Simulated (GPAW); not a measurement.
Here is a GPAW 26.7.0 calculation.

The input run.py:

```python
from ase.dft.bandgap import bandgap
from ase.io import read, write
from ase.units import GPa
from gpaw import GPAW, PW

atoms = read('POSCAR')

calc = GPAW(mode=PW(600),
            xc='PBE',
            kpts={'size': (7, 7, 4), 'gamma': True},
            occupations={'name': 'methfessel-paxton', 'order': 0, 'width': 0.020999999999999998},
            nbands=31,
            convergence={'density': 1e-05, 'energy': 1e-05},
            maxiter=150,
            txt='gpaw.txt')
atoms.calc = calc
energy = atoms.get_potential_energy()
forces = atoms.get_forces()
stress = atoms.get_stress()
calc.write('gs.gpw')
write('result.traj', atoms)
print(f'Energy: {energy:.6f} eV')
print('Forces (eV/A):')
print(forces.round(4))
print('Stress (GPa):', (stress / GPa).round(3))
print('Fermi level:', round(calc.get_fermi_level(), 4), 'eV')
print(f'Gap: {bandgap(calc)[0]:.4f} eV, direct: {bandgap(calc, direct=True)[0]:.4f} eV')
```

File POSCAR:

```
InAs
1.0
    4.3113997005      0.0000000000      0.0000000000
   -2.1556998503      3.7337816665      0.0000000000
    0.0000000000      0.0000000000      7.0887855800
In As
2 2
Direct
    0.3333333333      0.6666666667      0.0005881400
    0.6666666667      0.3333333333      0.5005881400
    0.3333333333      0.6666666667      0.3749118600
    0.6666666667      0.3333333333      0.8749118600
```

Potentials or basis: GPAW PAW data sets (gpaw-data 1.2.1), pw.

Run with:

```bash
$ OMP_NUM_THREADS=1 python run.py
```

Problem. Predict the largest force.

Solution. 0.010 eV/Å.

Problem. Predict the pressure.

Solution. 1.7 GPa.

Problem. What does it give for the band gap on the k mesh?

Solution. None (metal or under the smearing width).

Forces on the atoms (eV/Å):
```
In   0.000  0.000  0.010
In   0.000  0.000  0.010
As   0.000  0.000 -0.010
As   0.000  0.000 -0.010
```

Caveat: this crystal is a semiconductor, whose small gap the functional closes, so the metal is an error of the method.

Time and hardware: the PBE single point behind this (4 atoms in its input) took 54 s (wall time) on one thread of Arm Neoverse V1. The host was shared, so the time is rough.
